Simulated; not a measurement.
Working through an SCF with error handling of GaN, space group Fm-3m

Program: the program's Python interface.

`gan.vasp`
```text
GaN
1.0
   0.00000000    2.13523500    2.13523500
   2.13523500    0.00000000    2.13523500
   2.13523500    2.13523500    0.00000000
Ga N
1 1
Direct
   0.00000000    0.00000000    0.00000000
   0.50000000    0.50000000    0.50000000
```

Interactive session:
```pycon
>>> import dft as az
>>> from ase.io import read
>>> atoms = read("gan.vasp", format="vasp")
>>> gan = az.Crystal.from_ase(atoms)
>>> model = (
...     gan.calculation()
...     .functional(az.Functional.LDA)
...     .pseudopotentials("nc")
...     .kpoints(mesh=(6, 6, 6))
...     .occupations("fixed")
...     .mixing("broyden", ndim=4, beta=0.2)
...     .eigensolver("davidson", full_accuracy=True)
...     .initial_density(normalization="cell")
...     .scf(tolerance=1e-06, max_iterations=60, algorithm="direct_min", self_checks="low")
... )
>>> token = az.CancelToken()
>>> def watch(event):
...     if event["event"] == "scf_iter":
...         row = event["data"]
...         print(f"iteration {row['iter']:2d}  Harris-Foulkes {row['harris_foulkes_ev']:.5f} eV  residual {row['dr2_ev']:.2e} eV")
...         if row["dr2_ev"] < 1e-4:
...             token.cancel()
...
>>> try:
...     model.session().plan().execute(on_event=watch, cancel=token)
...     print("finished before the stop was seen")
... except az.CancelledError:
...     print("stopped by the token")
...
DeckWarning: basis.ecutwfc = 1142.878222 eV, auto-derived from the records' recommended cutoffs: set by N (normal level)
iteration  1  Harris-Foulkes -2360.67963 eV  residual 1.30e+00 eV
iteration  2  Harris-Foulkes -2360.33068 eV  residual 6.07e-02 eV
iteration  3  Harris-Foulkes -2360.31029 eV  residual 1.10e-03 eV
iteration  4  Harris-Foulkes -2360.30975 eV  residual 7.06e-07 eV
stopped by the token
```

Caveats:
- The settings weren't tested for convergence.
- This is a high-temperature or high-pressure form, not the ambient phase.
- This cell is a computed structure, which may not be the phase found in nature.
- Warnings are shown shortened and without file and line.
- Wall time of the script: 8.2 s on 1 thread of Arm Neoverse V2, on a shared host, peak memory 0.35 GiB.
